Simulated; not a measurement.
# Varying the input for Ca₂MgN₂

All trials start from this input:

```yaml
crystal:
  lattice:
    - [3.1055337007, -1.7987363718, 0.0]
    - [3.1055337007, 1.7987363718, 0.0]
    - [-0.0119057446, 0.0, 8.2309665291]
  atoms:
    - { symbol: Ca, position: [0.6662775, 0.6662775, 0.275563] }
    - { symbol: Ca, position: [0.3337225, 0.3337225, 0.724437] }
    - { symbol: Mg, position: [0.0, 0.0, 0.0] }
    - { symbol: "N", position: [0.667786, 0.667786, 0.841647] }
    - { symbol: "N", position: [0.332214, 0.332214, 0.158353] }
basis:
  ecutwfc: 420
kpoints:
  mp_grid: { grid: [6, 6, 2] }
hamiltonian:
  xc: pbe
scf:
  occupations: { method: gaussian, width: 0.1 }
output:
  forces: true
  stress: true
  eigenvalues: true
```

Command:

```bash
dft run input.yaml --threads 1 --pin off --max-ram 1331MiB --backend cpu --events-out ev --progress --plain --runs-dir out
```

The run converges in 7 SCF iterations on 26 irreducible k-points: pressure -0.31 GPa, largest force 0.074 eV/Å, no gap.

These settings were drawn at random to show what each does; none of the numbers is a converged property of the crystal. Each trial's input is given as a difference from the reference's; energies are extrapolated to zero smearing where there is one, and pressure is positive in compression. Charged cells sit in a uniform background, and their pressures hang on that convention.

**Question.** Trial 1:

```diff
 basis:
+  xc_grid: 4
+relax:
+  adjacent_minimum: "off"
+  f_tol: 0.03
+  max_steps: 5
```

What happens?

**Answer.** The relaxation ends after 3 steps and 18 SCF iterations, 0.20 meV per atom in free energy under its start, at 18.39 Å³/atom: energy 0.14 meV per atom below the reference, pressure 0.00 GPa, largest force 0.002 eV/Å, no gap. It warns that the SCF threshold is loose for the stress.

**Question.** Trial 2 (origin moved):

```diff
 crystal:
   atoms:
-    - { symbol: Ca, position: [0.6662775, 0.6662775, 0.275563] }
-    - { symbol: Ca, position: [0.3337225, 0.3337225, 0.724437] }
-    - { symbol: Mg, position: [0.0, 0.0, 0.0] }
-    - { symbol: "N", position: [0.667786, 0.667786, 0.841647] }
-    - { symbol: "N", position: [0.332214, 0.332214, 0.158353] }
+    - { symbol: Ca, position: [1.1612775, 1.5022775, 0.298563] }
+    - { symbol: Ca, position: [0.8287225, 1.1697225, 0.747437] }
+    - { symbol: Mg, position: [0.495, 0.836, 0.023] }
+    - { symbol: "N", position: [1.162786, 1.503786, 0.864647] }
+    - { symbol: "N", position: [0.827214, 1.168214, 0.181353] }
 basis:
+  precision: f64
 scf:
-  occupations: { method: gaussian, width: 0.1 }
+  occupations: { method: gaussian, width: 0.001 }
+  convergence: { dr2_threshold: "1e-2 eV" }
```

What does the program give?

**Answer.** The run converges in 6 SCF iterations on 26 irreducible k-points: energy 0.51 meV per atom above the reference, pressure -0.28 GPa, largest force 0.072 eV/Å, no gap. It warns that the SCF threshold is loose for the forces; that the SCF threshold is loose for the stress.

**Question.** Trial 3:

```diff
 kpoints:
-  mp_grid: { grid: [6, 6, 2] }
+  mp_grid: { grid: [4, 4, 1], shift: [0.5, 0.5, 0] }
 scf:
-  occupations: { method: gaussian, width: 0.1 }
+  occupations: { method: fermi_dirac, width: "3000 K" }
```

What does the program give?

**Answer.** The run converges in 8 SCF iterations on 6 irreducible k-points: energy 0.71 meV per atom below the reference, pressure -0.14 GPa, largest force 0.224 eV/Å, no gap.

**Question.** Trial 4:

```diff
 basis:
-  ecutwfc: 420
+  ecutrho_ratio: 2
+  xc_grid: 4
 kpoints:
-  mp_grid: { grid: [6, 6, 2] }
+  mp_grid: { kspacing: 0.74 }
 hamiltonian:
+  hubbard: { sites: [{ species: "N", l: p, u_eff: 7.3 }] }
 scf:
+  n_extra_bands: 12
+  eigensolver: { mixed_precision: false }
+  max_iter: 100
 output:
+  dos: { method: smearing }
```

What does the program give?

**Answer.** The run converges in 10 SCF iterations on 8 irreducible k-points: pressure -3.23 GPa, largest force 0.876 eV/Å, no gap. It warns that the density cutoff lies under the recommended one; that the count of filled bands differs between k-points. Under a U the state reached may not be the lowest.

**Question.** Trial 5:

```diff
-basis:
-  ecutwfc: 420
+basis: {}
 kpoints:
-  mp_grid: { grid: [6, 6, 2] }
+  mp_grid: { grid: [3, 4, 1] }
 hamiltonian:
-  xc: pbe
+  xc: pw92
 scf:
-  occupations: { method: gaussian, width: 0.1 }
+  occupations: { method: tetrahedron }
+  convergence: { dr2_threshold: "1e-3 eV" }
```

What does the program give?

**Answer.** The run converges in 5 SCF iterations on 7 irreducible k-points: pressure -5.20 GPa, largest force 0.372 eV/Å, no gap. It warns that the printed bands weren't solved further after the SCF; that the SCF threshold is loose for the forces; that the SCF threshold is loose for the stress; that the mesh lowers the symmetry; that forces and stress under tetrahedra may miss the energy's slope.

**Question.** Trial 6:

```diff
 basis:
-  ecutwfc: 420
+  ecutwfc: 500
 kpoints:
-  mp_grid: { grid: [6, 6, 2] }
+  mp_grid: { kspacing: 0.74 }
 hamiltonian:
-  xc: pbe
+  xc: r2scan
 scf:
-  occupations: { method: gaussian, width: 0.1 }
+  occupations: { method: tetrahedron }
+  max_iter: 100
 output:
+  efg: {}
```

What does the program give?

**Answer.** The run converges in 10 SCF iterations on 8 irreducible k-points: pressure -1.04 GPa, largest force 0.212 eV/Å, no gap. It warns that the printed bands weren't solved further after the SCF; that forces and stress under tetrahedra may miss the energy's slope.

**Question.** Trial 7:

```diff
 scf:
+  convergence: { dr2_threshold: "1e-12 eV" }
```

What does the program give?

**Answer.** The run converges in 11 SCF iterations on 26 irreducible k-points: the reference's energy to 0.01 meV per atom, pressure -0.31 GPa, largest force 0.074 eV/Å, no gap.

**Question.** Trial 8:

```diff
 basis:
-  ecutwfc: 420
+  ecutwfc: "9 Ha"
 kpoints:
-  mp_grid: { grid: [6, 6, 2] }
+  mp_grid: { grid: [2, 2, 1] }
+  band_path: { path: [[0, 0, 0], [0.5, 0, 0], [0.5, 0.5, 0.5]], npoints: 8 }
 hamiltonian:
-  xc: pbe
+  xc: tpss
+  dispersion: d3bj
 scf:
-  occupations: { method: gaussian, width: 0.1 }
+  occupations: { method: tetrahedron }
+  mixing: { algorithm: msr1, ndim: 2 }
+  initial_density: { chi_scale: 0, normalization: atom }
+  max_iter: 20
+magnetization:
+  spin_polarized: true
+  initial_magnetization: 5.0
```

What happens?

**Answer.** The program refuses the input:

```text
Error: YAML parse error: error: line 18 column 7: hamiltonian.xc: unknown variant `tpss`, expected one of `lda`, `lda-pw`, `pw92`, `pbe`, `pbesol`, `rpbe`, `revpbe`, `blyp`, `pbe0`, `revpbe0`, `b3lyp`, `b3lyp5`, `hse06`, `wpbeh`, `hiss`, `lc_wpbe`, `cam_b3lyp`, `hf`, `r2scan` …
```

Next try, with these keys changed back:

```diff
 hamiltonian:
-  xc: tpss
+  xc: pbe
```

It warns that the cutoff lies under the recommended one, 420 eV for these potentials; that forces and stress under tetrahedra may miss the energy's slope. The run stops unconverged after 20 SCF iterations:

```text
Error: did not converge after 20 iterations: dr2 = 3.62e-7 (threshold 1.00e-7), under the density mixer `msr1`; raise `scf.max_iter`, which need not help a stalled SCF, or adjust the mixing (`scf.mixing`) or, under a smearing, its width (`scf.occupations.width`, in either direction: another width is another result) …
```

Next try, with these keys changed back:

```diff
 scf:
-  max_iter: 20
+  max_iter: 99
```

The run converges in 25 SCF iterations on 3 irreducible k-points: pressure -0.97 GPa (unreliable at so low a cutoff), largest force 0.142 eV/Å (unreliable too), no gap, cell moment 0.05 μB. It warns that the printed bands weren't solved further after the SCF; that the cutoff lies under the recommended one, 420 eV for these potentials; that the starting moments were lost; that the state wasn't tested for a lower one; that forces and stress under tetrahedra may miss the energy's slope.

**Question.** Trial 9:

```diff
 kpoints:
-  mp_grid: { grid: [6, 6, 2] }
+  mp_grid: { grid: [2, 2, 1], shift: [0.5, 0.5, 0] }
 scf:
-  occupations: { method: gaussian, width: 0.1 }
+  occupations: { method: gaussian, width: 0.063 }
+  max_iter: 100
```

How does this run end?

**Answer.** The run converges in 7 SCF iterations on 2 irreducible k-points: energy 8.38 meV per atom below the reference, pressure -0.24 GPa, largest force 0.312 eV/Å, gap on the sampled k-points 0.32 eV (the reference is a metal, so it comes from the sampling or the changed settings).

**Question.** Trial 10:

```diff
 kpoints:
-  mp_grid: { grid: [6, 6, 2] }
+  mp_grid: { grid: [2, 2, 1] }
 output:
+  optics: { e_range: [0, 10], sigma: 0.2 }
```

What happens?

**Answer.** The run converges in 10 SCF iterations on 3 irreducible k-points: energy 66.2 meV per atom above the reference, pressure -1.04 GPa, largest force 0.277 eV/Å, no gap. It warns that optics were asked on partly filled bands.

**Question.** Trial 11:

```diff
+total_charge: -0.5
-basis:
-  ecutwfc: 420
+basis: {}
 kpoints:
-  mp_grid: { grid: [6, 6, 2] }
+  mp_grid: { grid: [5, 1, 3], shift: [0.5, 0.5, 0.5] }
 hamiltonian:
+  dispersion: d3bjatm
 output:
+  efg: {}
```

What does the program give?

**Answer.** The run converges in 9 SCF iterations on 8 irreducible k-points: pressure -5.61 GPa (with the neutralising background of the charged cell), largest force 2.600 eV/Å, no gap. It warns that the mesh lowers the symmetry.

**Question.** Trial 12:

```diff
 kpoints:
-  mp_grid: { grid: [6, 6, 2] }
+  mp_grid: { grid: [4, 5, 3], shift: [0.25, 0.25, 0.25] }
```

What does the program give?

**Answer.** The run converges in 8 SCF iterations on 60 irreducible k-points: energy 0.75 meV per atom below the reference, pressure -0.28 GPa, largest force 0.081 eV/Å, no gap. It warns that the mesh lowers the symmetry.

Timing: 14 of the runs behind this (inputs of 5 atoms; 1 unconverged or failed) lasted 0.68 to 19 s of wall time each (median 2.2 s), on one thread (processor not recorded). Of these: LDA single point, 0.7 s; PBE+D3(BJ)+ATM single point, 1.5 s; PBE single point (7 runs), 0.68 to 19 s each; PBE+U single point, 3 s; r2SCAN single point, 3.6 s; PBE relaxation, 6.9 s. The times give a sense of scale, and aren't a controlled comparison. The program was a development build.
